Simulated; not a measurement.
## SrZrS3: field gradients at two levels of theory

Cell: a Materials Project structure (computed, not necessarily an observed phase), atoms as given.

```
Sr Zr S
1.0
     7.15876    0.00000    0.00000
     0.00000    9.80481    0.00000
     0.00000    0.00000    6.76185
Sr Zr S
4 4 12
Direct
  0.07998 0.25000 0.47501
  0.42002 0.75000 0.97501
  0.57998 0.25000 0.02499
  0.92002 0.75000 0.52499
  0.00000 0.00000 0.00000
  0.50000 0.00000 0.50000
  0.50000 0.50000 0.50000
  0.00000 0.50000 0.00000
  0.51980 0.75000 0.40193
  0.98020 0.25000 0.90193
  0.01980 0.75000 0.09807
  0.48020 0.25000 0.59807
  0.30308 0.05030 0.19227
  0.19692 0.94970 0.69227
  0.80308 0.44970 0.30773
  0.69692 0.55030 0.80773
  0.30308 0.44970 0.19227
  0.19692 0.55030 0.69227
  0.80308 0.05030 0.30773
  0.69692 0.94970 0.80773
```

Atoms are numbered from 1 in the order listed; like atoms form one site, named after its first atom.

First run. The numbers come from a DFT calculation (PBE, plane waves and PAW, scalar-relativistic, 420 eV cutoff, Γ-centred 4×3×4 k-points, Fermi–Dirac smearing 0.02 eV).

```csv
site,atom,V_zz (10²¹ V/m²),η
Sr,1,-2.95,0.05
Zr,5,2.01,0.47
S9,9,1.60,0.55
S13,13,-2.48,0.49
```

Second run. The same atoms and settings, except that the gradients are read without the response of the frozen cores to their surroundings (frozen_core: stored), which the first run includes.

Question: Given the first result, estimate the second.

Answer: 

| site | atom | V_zz | η | change of V_zz |
| --- | --- | --- | --- | --- |
| Sr | 1 | -2.90 | 0.06 | +0.05 |
| Zr | 5 | 1.97 | 0.46 | -0.04 |
| S9 | 9 | 1.56 | 0.55 | -0.04 |
| S13 | 13 | -2.44 | 0.48 | +0.04 |

The largest change of V_zz is on Sr, from -2.95 to -2.90. In per cent, |V_zz| changes by -2 on Sr, -2 on Zr, -3 to -2 on S (all sites that start above 0.5).

Without spin–orbit coupling (the program notes it for Sr and Zr) the gradients can shift by some per cent, and by up to a factor of two, as the program warns.

Time and hardware: of two timed runs behind this (inputs of 20 atoms), the shorter took 88 s of wall time and the longer 92 s, on one thread of Arm Neoverse V2. Launch command: `dft run input.yaml --threads 1 --pin off --max-ram 2560MiB --backend cpu --events-out ev --progress --plain --runs-dir out`. The hosts were shared, and the program was a development build.
